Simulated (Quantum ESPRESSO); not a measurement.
Write the native input for Quantum ESPRESSO 7.5 that does the following.

```yaml
Task: band structure
Functional: RPBE
Potentials_or_basis: SG15 PBE 1.2
Cutoff: 1197 eV
Density_cutoff: 4789 eV
k_mesh: 10 × 10 × 10
Occupations: fermi-dirac, width 0.05 eV
Spin: no spin polarisation
Mixing_beta: 0.5
Most_SCF_iterations: 120
SCF_threshold: 4e-10 Ry
```

Crystal: TaC.

```
CELL_PARAMETERS angstrom
0.00000 2.22300 2.22300
2.22300 0.00000 2.22300
2.22300 2.22300 0.00000
ATOMIC_POSITIONS crystal
Ta 0.00000 0.00000 0.00000
C 0.50000 0.50000 0.50000
```

The input as run:

pw.in

```
&CONTROL
  calculation = 'scf'
  prefix = 'pwscf'
  outdir = './tmp'
  pseudo_dir = './pseudo'
  tprnfor = .true.
  tstress = .true.
  disk_io = 'low'
/
&SYSTEM
  ibrav = 0
  nat = 2
  ntyp = 2
  ecutwfc = 88
  nbnd = 23
  input_dft = 'rpbe'
  occupations = 'smearing'
  smearing = 'fd'
  degauss = 0.00367493
/
&ELECTRONS
  conv_thr = 4d-10
  electron_maxstep = 120
  mixing_beta = 0.5
/
ATOMIC_SPECIES
Ta   180.9479 Ta_ONCV_PBE-1.2.upf
C     12.0110 C_ONCV_PBE-1.2.upf
CELL_PARAMETERS angstrom
   0.0000000000    2.2230000000    2.2230000000
   2.2230000000    0.0000000000    2.2230000000
   2.2230000000    2.2230000000    0.0000000000
ATOMIC_POSITIONS angstrom
Ta     0.0000000000    0.0000000000    0.0000000000
C      2.2230000000    2.2230000000    2.2230000000
K_POINTS automatic
10 10 10 0 0 0
```

bands.in

```
&CONTROL
  calculation = 'bands'
  prefix = 'pwscf'
  outdir = './tmp'
  pseudo_dir = './pseudo'
  disk_io = 'low'
  verbosity = 'high'
/
&SYSTEM
  ibrav = 0
  nat = 2
  ntyp = 2
  ecutwfc = 88
  nbnd = 23
  input_dft = 'rpbe'
  occupations = 'smearing'
  smearing = 'fd'
  degauss = 0.00367493
/
&ELECTRONS
  conv_thr = 1d-08
  electron_maxstep = 120
  mixing_beta = 0.5
  diago_full_acc = .true.
  startingwfc = 'random'
/
ATOMIC_SPECIES
Ta   180.9479 Ta_ONCV_PBE-1.2.upf
C     12.0110 C_ONCV_PBE-1.2.upf
CELL_PARAMETERS angstrom
   0.0000000000    2.2230000000    2.2230000000
   2.2230000000    0.0000000000    2.2230000000
   2.2230000000    2.2230000000    0.0000000000
ATOMIC_POSITIONS angstrom
Ta     0.0000000000    0.0000000000    0.0000000000
C      2.2230000000    2.2230000000    2.2230000000
K_POINTS crystal
60
 0.0000000000  0.0000000000  0.0000000000 1
 0.0625000000  0.0000000000  0.0625000000 1
 0.1250000000  0.0000000000  0.1250000000 1
 0.1875000000  0.0000000000  0.1875000000 1
 0.2500000000  0.0000000000  0.2500000000 1
 0.3125000000  0.0000000000  0.3125000000 1
 0.3750000000  0.0000000000  0.3750000000 1
 0.4375000000  0.0000000000  0.4375000000 1
 0.5000000000  0.0000000000  0.5000000000 1
 0.5000000000  0.0625000000  0.5625000000 1
 0.5000000000  0.1250000000  0.6250000000 1
 0.5000000000  0.1875000000  0.6875000000 1
 0.5000000000  0.2500000000  0.7500000000 1
 0.4375000000  0.3125000000  0.7500000000 1
 0.3750000000  0.3750000000  0.7500000000 1
 0.3375000000  0.3375000000  0.6750000000 1
 0.3000000000  0.3000000000  0.6000000000 1
 0.2625000000  0.2625000000  0.5250000000 1
 0.2250000000  0.2250000000  0.4500000000 1
 0.1875000000  0.1875000000  0.3750000000 1
 0.1500000000  0.1500000000  0.3000000000 1
 0.1125000000  0.1125000000  0.2250000000 1
 0.0750000000  0.0750000000  0.1500000000 1
 0.0375000000  0.0375000000  0.0750000000 1
 0.0000000000  0.0000000000  0.0000000000 1
 0.0625000000  0.0625000000  0.0625000000 1
 0.1250000000  0.1250000000  0.1250000000 1
 0.1875000000  0.1875000000  0.1875000000 1
 0.2500000000  0.2500000000  0.2500000000 1
 0.3125000000  0.3125000000  0.3125000000 1
 0.3750000000  0.3750000000  0.3750000000 1
 0.4375000000  0.4375000000  0.4375000000 1
 0.5000000000  0.5000000000  0.5000000000 1
 0.5250000000  0.4500000000  0.5250000000 1
 0.5500000000  0.4000000000  0.5500000000 1
 0.5750000000  0.3500000000  0.5750000000 1
 0.6000000000  0.3000000000  0.6000000000 1
 0.6250000000  0.2500000000  0.6250000000 1
 0.5833333333  0.2500000000  0.6666666667 1
 0.5416666667  0.2500000000  0.7083333333 1
 0.5000000000  0.2500000000  0.7500000000 1
 0.5000000000  0.2857142857  0.7142857143 1
 0.5000000000  0.3214285714  0.6785714286 1
 0.5000000000  0.3571428571  0.6428571429 1
 0.5000000000  0.3928571429  0.6071428571 1
 0.5000000000  0.4285714286  0.5714285714 1
 0.5000000000  0.4642857143  0.5357142857 1
 0.5000000000  0.5000000000  0.5000000000 1
 0.4821428571  0.4821428571  0.5357142857 1
 0.4642857143  0.4642857143  0.5714285714 1
 0.4464285714  0.4464285714  0.6071428571 1
 0.4285714286  0.4285714286  0.6428571429 1
 0.4107142857  0.4107142857  0.6785714286 1
 0.3928571429  0.3928571429  0.7142857143 1
 0.3750000000  0.3750000000  0.7500000000 1
 0.6250000000  0.2500000000  0.6250000000 1
 0.5937500000  0.1875000000  0.5937500000 1
 0.5625000000  0.1250000000  0.5625000000 1
 0.5312500000  0.0625000000  0.5312500000 1
 0.5000000000  0.0000000000  0.5000000000 1
```

Potentials or basis: SG15 PBE 1.2.

The run is started by

```console
$ OMP_NUM_THREADS=1 pw.x -in pw.in > pw.out
$ OMP_NUM_THREADS=1 pw.x -in bands.in > bands.out
```

It gave:

```yaml
Pressure: 13.7 GPa
Band_gap_on_the_k_mesh: none (metal or under the smearing width)
```

Caveat: the potentials were made for another functional, which shifts forces and pressure; spin-orbit coupling is left out, which moves the levels of the heavy elements.

It took 46 s on 1 thread of AMD EPYC 7B13 (Zen 3), with other jobs on the host, peak memory 0.09 GiB.
